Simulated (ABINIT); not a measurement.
The system is MnBr2.

```xyz
3
Lattice="3.8200 0.0000 0.0000 -1.9100 3.3082 0.0000 0.0000 0.0000 6.1900" Properties=species:S:1:pos:R:3 pbc="T T T"
Br    1.9100    1.1027    4.6425
Br    0.0000    2.2055    1.5475
Mn    0.0000    0.0000    0.0000
```

Base run:

- Program: ABINIT 10.8.3 (patched build)
- Functional: LDA
- Potentials or basis: JTH PAW LDA v2.0
- Cutoff: 707 eV
- k mesh: 8 × 8 × 5
- Occupations: fermi-dirac, width 0.05 eV
- Spin: collinear spin, ferromagnetic start
- Starting moments: [0.0, 0.0, 4.0] μB

Its results: band gap on the k mesh 1.10 eV, indirect (least direct gap 1.16 eV); pressure -3.5 GPa; net moment 5.00 μB per cell; site moments Br +0.11; Mn +4.27 μB; largest force 0.533 eV/Å.

Task: The run is repeated on the same cell with these changes: functional from LDA to PBEsol; potentials or basis from JTH PAW LDA v2.0 to JTH PAW PBE v2.0. What comes out?

Result: Band gap on the k mesh 1.36 eV, indirect (least direct gap 1.43 eV); pressure -1.3 GPa; net moment 5.00 μB per cell; site moments Br +0.10; Mn +4.30 μB; largest force 0.383 eV/Å.

Caveats: the cell's inner coordinates are idealised or old, which leaves forces on the atoms; the PAW data sets were made with another functional, which shifts forces and pressure a little (some runs); this functional lacks dispersion, which binds the layers, so the pressure and a relaxed spacing across them are unreliable (some runs).

Wall-clock times with 3 atoms in the input: LDA band structure, 89 s; PBEsol band structure, 1.8 min. They ran on 4 MPI ranks of Intel Xeon 6975P-C (Granite Rapids). Launch command: `mpirun --bind-to none -np 4 abinit run.abi > log 2>&1`. This isn't a like-for-like benchmark. The hosts were shared with other jobs, which can slow a run.
